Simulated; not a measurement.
Predict the output of the script below (unnamed code's Python interface).

The script, `dfpt.py`:
```python
# -*- coding: utf-8 -*-
"""DFPT phonons of LaSe."""

from pathlib import Path
import warnings

import dft as az
import numpy as np
from pymatgen.core import Lattice, Structure
from pymatgen.io.ase import AseAtomsAdaptor


def main():
    warnings.simplefilter("ignore", az.DeckWarning)

    pmg_structure = Structure(
        Lattice([(3.713578, 0.0, 0.0), (0.0, 3.713578, 0.0), (0.0, 0.0, 3.713578)]),
        ["La", "Se"],
        [
            (0.0, 0.0, 0.0),
            (0.5, 0.5, 0.5),
        ],
    )
    lase = az.Crystal.from_ase(AseAtomsAdaptor.get_atoms(pmg_structure))

    model = (
        lase.calculation()
        .functional("LDA")
        .occupations("fermi_dirac")
        .kpoints(6, 6, 6)
        .phonons("dfpt", points=[(0, 0, 0), (0.5, 0, 0), (0, 0, 0.5)])
    )
    res = model.run(threads=1, runs_dir="runs")
    ph = res.phonons

    for q in ph.qpoints:
        thz = np.asarray(q.omega_inv_cm) / 33.35641
        print("q = ({:.2f}, {:.2f}, {:.2f})".format(*q.q_frac), np.round(thz, 2) + 0.0, "THz")


if __name__ == "__main__":
    main()
```

```console
$ python dfpt.py
q = (0.00, 0.00, 0.00) [0.   0.   0.   3.46 3.46 3.46] THz
q = (0.50, 0.00, 0.00) [2.01 2.01 3.13 3.13 4.3  4.35] THz
q = (0.00, 0.00, 0.50) [2.01 2.01 3.13 3.13 4.3  4.35] THz
```

Reading the output:
- The cell isn't relaxed first, so the values belong to this volume.
- The mesh is modest for a metal, so energies can be off by several to tens of meV an atom and pressures by half a GPa or more; differences at equal mesh fare better.
- This cell is a computed structure, which may not be the phase found in nature.
- The structure is taken as given; imaginary modes can come from an unrelaxed or unstable start. Phonons of metals also depend on mesh and smearing.
- Hardware and time: 56 s on 1 thread of Arm Neoverse V2 (shared host), peak memory 0.63 GiB.

(A comment or docstring line of the script was reworded after the run, the code is as it ran; lines on the test bed's own set-up are left out of the output.)
